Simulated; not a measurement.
This is a single-point calculation with a plane-wave code on a 12-atom cell of LaNbO₄ (I4_1/a) from a materials database; the level of theory is PBE0. The geometry is the r2SCAN minimum.

The input:
```yaml
crystal:
  lattice:
    - [-2.7031267676, 2.7031267676, 5.8122427459]
    - [2.7031267676, -2.7031267676, 5.8122427459]
    - [2.7031267676, 2.7031267676, -5.8122427459]
  atoms:
    - { symbol: La, position: [0.0, 0.0, 0.0] }
    - { symbol: La, position: [0.75, 0.25, 0.5] }
    - { symbol: Nb, position: [0.5, 0.5, 0.0] }
    - { symbol: Nb, position: [0.25, 0.75, 0.5] }
    - { symbol: O, position: [0.6573453681, 0.5750246112, 0.4042432307] }
    - { symbol: O, position: [0.3250246112, 0.4207813804, 0.417679243] }
    - { symbol: O, position: [1.0031021374, 0.9073453681, 0.582320757] }
    - { symbol: O, position: [0.1707813804, 0.2531021374, 0.5957567693] }
    - { symbol: O, position: [0.5792186196, -0.0031021374, 0.9042432307] }
    - { symbol: O, position: [0.7468978626, 0.3426546319, 0.917679243] }
    - { symbol: O, position: [0.4249753888, 0.8292186196, 0.082320757] }
    - { symbol: O, position: [0.0926546319, 0.6749753888, 0.0957567693] }
kpoints:
  mp_grid: { grid: [4, 4, 4] }
  band_path:
    path:
      - [0.0, 0.0, 0.0]
      - [0.0, 0.0, 0.5]
      - [0.25, 0.25, 0.25]
      - [0.0, 0.5, 0.0]
      - [0.5, 0.5, -0.5]
      - [0.3040736078, 0.6959263922, -0.3040736078]
      - [-0.3040736078, 0.3040736078, 0.3040736078]
      - [-0.1081472156, 0.1081472156, 0.5]
      - [0.5, 0.5, -0.1081472156]
      - [0.375, 0.375, -0.375]
      - [-0.0625, 0.052083, 0.458333]
    npoints: 1
hamiltonian:
  xc: pbe0
scf:
  occupations: { method: fixed }
  n_extra_bands: 7
output:
  forces: true
  stress: true
  eigenvalues: true
```

It took 110 s on 1 × NVIDIA H100 80GB HBM3 with 2 threads of AMD EPYC 7R13 Processor (Zen 3), on a shared host, load about 4.5 per core; peak host memory 4 GiB.

Main lines of the log:
```
Pseudopotential: La, paw, valence charge 11, recommended cutoff 420 eV (normal)
Pseudopotential: Nb, paw, valence charge 13, recommended cutoff 420 eV (normal)
Pseudopotential: O, paw, valence charge 6, recommended cutoff 420 eV (normal)
Functional definition: PBE0
  parameter a = 0.25
  parameter kappa = 0.804
  parameter beta = 0.06672455060314922
  exchange = (1 - a)*pbe_x(kappa = kappa, mu = beta*pi^2/3) + a*exact_x
  correlation = pbe_c(beta = beta)
Crystal: 12 atoms, lattice volume = 169.878 Å³
Basis set: ecut = 420 eV, 3315 PW (Γ)
Bands: 55, of which v1, the nominal top of the filled ones, is band 48 counted from 1 (47 counted from 0)
Symmetry: 8 space group operations
Space group: I41/a (ITA 88)
k-points: 14 of 64
[warm-up without exact exchange]
SCF 1 stopped early in 2 iterations: F = -26162.338942 eV  dr2 = 4.14e-4
[exact exchange on]
Exchange kernel: α = 0.2500, full range, Wigner–Seitz truncation, v(0) = 16913.5957 eV·Å³, q-mesh 4×4×4
SCF 2 stopped early in 7 iterations: F = -26172.000962 eV  dr2 = 7.45e-6
hybrid outer 1: dexx = +1.051e-1 eV, tail = 1.82e-4 eV
SCF 3 converged in 6 iterations: F = -26171.998531 eV  dr2 = 9.98e-10
hybrid outer 2: dexx = +4.987e-6 eV, tail = 5.60e-8 eV, Δε = 1.81e-3 eV, ΔF = 2.17e-2 eV/Å
SCF 4 converged in 2 iterations: F = -26171.998532 eV  dr2 = 5.36e-10
hybrid outer 3: dexx = +2.791e-9 eV, tail = 1.20e-9 eV, Δε = 4.54e-5 eV, ΔF = 2.93e-5 eV/Å
Free energy (F): -26171.998532 eV
Fermi energy:    7.137179 eV
--- Forces (eV/Å), atoms counted from 1 ---
  atom   1  La      0.00000      0.00000      0.00000
  atom   2  La      0.00000      0.00000      0.00000
  atom   3  Nb      0.00000      0.00000      0.00000
  atom   4  Nb      0.00000      0.00000      0.00000
  atom   5  O     -0.17754    -0.23974      0.21831
  atom   6  O       0.23974    -0.17754      0.21831
  atom   7  O     -0.23974      0.17754      0.21831
  atom   8  O       0.17754      0.23974      0.21831
  atom   9  O     -0.17754    -0.23974    -0.21831
  atom  10  O       0.23974    -0.17754    -0.21831
  atom  11  O     -0.23974      0.17754    -0.21831
  atom  12  O       0.17754      0.23974    -0.21831
--- Stress (GPa, compression-positive) ---
       -2.115503       0.000000       0.000000
        0.000000      -2.115503       0.000000
        0.000000       0.000000      -1.870485
  P = ⅓ Tr σ = -2.0338 GPa (-20.338 kbar)
```

Levels at the listed points, from bands.tsv (eV from the Fermi energy, bands near the gap, counted from 0):
```tsv
# k_distance	band_43	band_44	band_45	band_46	band_47	band_48	band_49	band_50	band_51
# fermi_ev = 7.137179
# [0, 0, 0] at k_distance = 0.000000
# [0, 0, 0.5] at k_distance = 0.821804
# [0.25, 0.25, 0.25] at k_distance = 1.092061
# [0, 0.5, 0] at k_distance = 1.673164
# [0.5, 0.5, -0.5] at k_distance = 2.314039
# [0.3040736078, 0.6959263922, -0.3040736078] at k_distance = 2.769453
# [-0.3040736078, 0.3040736078, 0.3040736078] at k_distance = 3.365561
# [-0.1081472156, 0.1081472156, 0.5] at k_distance = 3.820975
# [0.5, 0.5, -0.1081472156] at k_distance = 4.417084
# [0.375, 0.375, -0.375] at k_distance = 5.075160
# [-0.0625, 0.052083, 0.458333] at k_distance = 5.931003
# levels_relative_to = fermi_ev
0.000	-0.903	-0.566	-0.455	-0.026	-0.026	6.849	7.086	7.142	7.175
0.822	-0.884	-0.533	-0.533	-0.350	-0.350	6.585	6.585	7.236	7.236
1.092	-1.016	-0.444	-0.444	-0.394	-0.394	6.593	6.593	7.247	7.247
1.673	-0.701	-0.507	-0.482	-0.250	-0.106	6.938	6.966	7.087	7.247
2.314	-0.639	-0.467	-0.467	0.000	0.000	6.615	6.615	7.156	7.156
2.769	-0.661	-0.608	-0.443	-0.191	0.003	6.829	6.994	7.084	7.152
3.366	-0.661	-0.608	-0.443	-0.191	0.003	6.829	6.994	7.084	7.152
3.821	-0.914	-0.529	-0.474	-0.298	-0.268	6.569	6.772	7.152	7.175
4.417	-0.914	-0.529	-0.474	-0.298	-0.268	6.569	6.772	7.152	7.175
5.075	-0.543	-0.543	-0.510	0.002	0.002	6.650	6.663	7.127	7.198
5.931	-0.801	-0.541	-0.534	-0.369	-0.212	6.548	6.667	7.230	7.236
```
In order the rows are Γ, X, P, N, M, S, S₀, R, G, Γ–M (0.75), (-0.062, 0.052, 0.458).

With PBE0 the valence top lies at S and the conduction bottom at k = (-0.062, 0.052, 0.458), 6.55 eV higher; the smallest vertical gap, at M, is 6.61 eV. Edges are sought over the mesh and the listed points. The mean pressure at these positions is -2.0 GPa, compression counted positive. The stress of a hybrid is loosely converged here. The largest force is 0.37 eV/Å.

The values are computed, spin-unpolarised, and not measurements.

Spin-orbit coupling is left out.
